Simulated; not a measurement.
## Sensitivity of the gradients in LiH₂ClO to the input

Cell: a COD entry whose atoms were relaxed with PBE, the cell held.

Space group Cmcm (No. 63); a = 7.5835, b = 7.6807, c = 7.6235 Å.

```csv
site,Wyckoff,site symmetry,x,y,z
Li1,4c,m2m,0.5000,0.8209,0.2500
Li3,4a,2/m..,0.0000,0.0000,0.5000
H,16h,1,0.6012,0.8165,0.5716
Cl,8g,..m,0.2396,0.0288,0.2500
O,8f,m..,0.5000,0.7662,0.5072
```

One atom of each set is listed; the run and its k-mesh use a cell of 20 atoms with edges of 5.40, 5.40, 7.62 Å.

Reference run. The numbers come from a DFT calculation (PBE, plane waves and PAW, scalar-relativistic, 420 eV cutoff, Γ-centred 4×4×3 k-points, Fermi–Dirac smearing 0.02 eV).

(1) The input is changed as follows: `basis.ecutwfc`: not typed → 550 eV; `kpoints.mp_grid.grid`: [4, 4, 3] → [6, 6, 4]; `hamiltonian.xc`: pbe → lda. What happens to V_zz (10²¹ V/m²) and η?

Results:

(1) 

```csv
site,V_zz reference,η reference,V_zz changed,η changed
Li1,-0.23,0.12,-0.24,0.10
Li3,-0.20,0.12,-0.22,0.13
H,3.40,0.13,3.41,0.12
Cl,-1.11,0.71,-1.09,0.67
O,-13.40,0.75,-12.48,0.76
```

The largest change of V_zz is on O, from -13.40 to -12.48. In per cent, |V_zz| changes by 0 on H, -1 on Cl, -7 on O (all sites that start above 0.5). At these positions, which the reference run relaxed to, the changed run has forces up to 0.4 eV/Å, so its atoms aren't at their own equilibrium.

On the reference run: With these PAW files V_zz is typically within 2 to 3 % of all-electron values, but misses above 10 % occur on Li. The lattice is static: at room temperature water may turn and average the couplings of its hydrogen.

Timing: of two timed runs behind this (inputs of 20 atoms), the shorter took 34 s of wall time and the longer 39 s, on one thread of Intel Xeon Platinum 8488C (Sapphire Rapids). Launch command: `dft run input.yaml --threads 1 --pin off --max-ram 3072MiB --backend cpu --events-out ev --progress --plain --runs-dir out`. The hosts were shared, so the times are rough. The program was a development build.
